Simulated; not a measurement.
A 2-atom cell of NaI started from a crystallographic database, relaxed with r2SCAN, was run under altered settings. All numbers are computed, without spin polarisation but where a row says otherwise.

```xyz
2
Lattice="0.0000 3.2296 3.2296 3.2296 0.0000 3.2296 3.2296 3.2296 0.0000" Properties=species:S:1:pos:R:3 pbc="T T T"
Na    0.0000    0.0000    0.0000
I     3.2296    3.2296    3.2296
```

The base run's other keys:
```yaml
kpoints:
  mp_grid: { grid: [6, 6, 6] }
hamiltonian:
  xc: pbesol
scf:
  occupations: { method: fixed }
  n_extra_bands: 4
```

It takes 7 iterations with 1363 plane waves at 420 eV and 16 k points, and leaves a mean stress of -0.42 GPa. The gap over this mesh is 3.526 eV.

Outcomes, with energy and stress as changes against the base:

| setting | outcome | ΔF (meV/atom) | Δ mean stress (GPa) | gap on the mesh (eV) | iterations |
| --- | --- | --- | --- | --- | --- |
| scf.mixing.preconditioner: kerker | converged | 0.0 | 0.00 | 3.526 | 7 |
| accuracy: low | converged | 0.0 | 0.00 | 3.526 | 7 |
| kpoints.mp_grid.shift: [0.5, 0.5, 0.5] | converged, warned | -0.1 | 0.00 | 3.810 | 7 |
| basis.ecutwfc: 750 | converged | -0.8 | 0.00 | 3.526 | 7 |
| scf.n_extra_bands: 5000 | refused | – | – | – | – |
| scf.mixing.ndim: 2 | converged | 0.0 | 0.00 | 3.526 | 7 |
| scf.mixing.preconditioner: none | converged | 0.0 | 0.00 | 3.526 | 7 |
| kpoints.mp_grid.grid: [8, 8, 1] | converged, warned | +412 | +3.40 | 3.447 | 6 |
| basis.ecutwfc: 350 | converged, warned | +2.4 | 0.00 | 3.526 | 7 |
| scf.max_iter: 2 | not converged | – | – | – | 2 |
| scf.occupations: cold 0.05 | converged | 0.0 | 0.00 | 3.526 | 6 |
| accuracy: high | converged | 0.0 | 0.00 | 3.526 | 9 |
| hamiltonian.xc: lda | converged | – | -1.14 | 3.349 | 6 |
| hamiltonian.xc: hse6 | refused | – | – | – | – |

A dash marks a value that wasn't obtained or can't be compared. Stress is positive in compression. Its mean hides that meshes of lower symmetry stress the axes unequally.

- kpoints.mp_grid.shift: [0.5, 0.5, 0.5]. The free energy moves by -0.1 meV an atom, the mean stress by 0.00 GPa and the gap on the mesh by +0.284 eV (to 3.810). The mesh breaks the crystal's symmetry, so the stress, and any force that symmetry no longer fixes, lose it too. The gap changes mostly because other points are sampled; a mesh that misses a band edge overestimates it. Warned: symmetry narrowed by mesh.
- scf.n_extra_bands: 5000. The input is refused before any iteration. Error: inconsistent input (scf.n_extra_bands, basis.ecutwfc, kpoints): n_bands = 5013 exceeds the smallest per-k basis n_pw = 1298 (k-point 12, counted from 0 among those solved) — raise basis.ecutwfc or lower scf.n_extra_bands
- kpoints.mp_grid.grid: [8, 8, 1]. The free energy moves by +412 meV an atom, the mean stress by +3.40 GPa and the gap on the mesh by -0.079 eV (to 3.447). The mesh breaks the crystal's symmetry, so the stress, and any force that symmetry no longer fixes, lose it too. The mesh is too coarse. Warned: symmetry narrowed by mesh.
- basis.ecutwfc: 350. 965 plane waves in place of 1363. The free energy moves by +2.4 meV an atom, the mean stress by 0.00 GPa and the gap on the mesh by 0.000 eV (to 3.526). The basis is too small: these are errors of the cutoff. Warned: cutoff below recommended.
- scf.max_iter: 2. The run did not converge. It stopped after 2 iterations; the base needs 7. Nothing that it printed is a property of the solid. Error: did not converge after 2 iterations: dr2 = 1.64e-4 (threshold 1.00e-7), under the density mixer `msr1`, which `scf.mixing.algorithm: auto` chose by the deck's other keys (type `scf.mixing.algorithm: msr1` to keep it) […]
- hamiltonian.xc: lda. The mean stress moves by -1.14 GPa and the gap on the mesh by -0.177 eV (to 3.349). It's another functional on the same cell, so totals aren't comparable.
- hamiltonian.xc: hse6. The input is refused before any iteration. Error: YAML parse error: line 12 column 7: hamiltonian.xc: unknown variant `hse6`, expected one of […]

Within 1 meV an atom, 0.1 GPa and 0.005 eV of the base stay: scf.mixing.preconditioner: kerker; accuracy: low; basis.ecutwfc: 750; scf.mixing.ndim: 2; scf.mixing.preconditioner: none; scf.occupations: cold 0.05; accuracy: high.

Spin-orbit coupling is left out, which matters wherever the heavy atoms make up the band edges.

Cost: 13 of the runs behind this (inputs of 2 atoms; 1 unconverged or failed) lasted 0.56 to 1.3 s of wall time each (median 0.79 s), on 4 threads (processor not recorded). For example: PBEsol single point, 0.8 s. Launch command: `dft run input.yaml --threads 4 --pin off --max-ram 3686MiB --backend cpu --events-out ev --progress --plain --runs-dir out`. The program was a development build.
